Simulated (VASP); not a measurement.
Set up this calculation in VASP 6.6.1, as the native input.

```
Task                   : single point
Functional             : PBE
Potentials or basis    : VASP PAW PBE potentials, release 64 (Ag, O)
Cutoff                 : 520 eV
k mesh                 : 10 × 10 × 6
Occupations            : fermi-dirac, width 0.05 eV
Spin                   : no spin polarisation
Further INCAR settings : ALGO = Normal; EDIFF = 1e-07; NBANDS = 21
```

The structure of Ag2O lies in POSCAR:

```
Ag2O
1.0
    3.2154680117      0.0000000000      0.0000000000
   -1.6077340058      2.7846769832      0.0000000000
    0.0000000000      0.0000000000      4.9885470000
Ag O
2 1
Direct
    0.3305480000      0.6465670000      0.7030910000
    0.6730760000      0.3371180000      0.2892520000
   -0.0048010000     -0.0078780000      0.0102400000
```

The cell comes from a database or a generator and needn't be the stable form of this composition.

The cell isn't the ideal one: atoms moved at random, drawn with an rms of 0.05 Å.

The input as run:

INCAR

```
SYSTEM = Ag2O
PREC = Accurate
ENCUT = 520
EDIFF = 1E-7
ISMEAR = -1
SIGMA = 0.05
LREAL = .FALSE.
LASPH = .TRUE.
NELM = 60
ALGO = Normal
ISIF = 2
LWAVE = .FALSE.
LCHARG = .FALSE.
GGA = PE
NBANDS = 21
```

KPOINTS

```
Automatic mesh
0
G
  10 10 6
  0 0 0
```

Potentials or basis: VASP PAW PBE potentials, release 64 (Ag, O).

Run with:

```console
$ cat potpaw_PBE.64/Ag/POTCAR potpaw_PBE.64/O/POTCAR > POTCAR
$ mpirun -np 1 vasp_std > vasp.out
```

Results of the run:

```yaml
Pressure: -1.5 GPa
Largest_force: 0.523 eV/Å
Band_gap_on_the_k_mesh: none (metal or under the smearing width)
```

It took 2.1 min on 1 thread of AMD EPYC 9R45 (Zen 5), with other jobs on the host, peak memory 0.32 GiB.
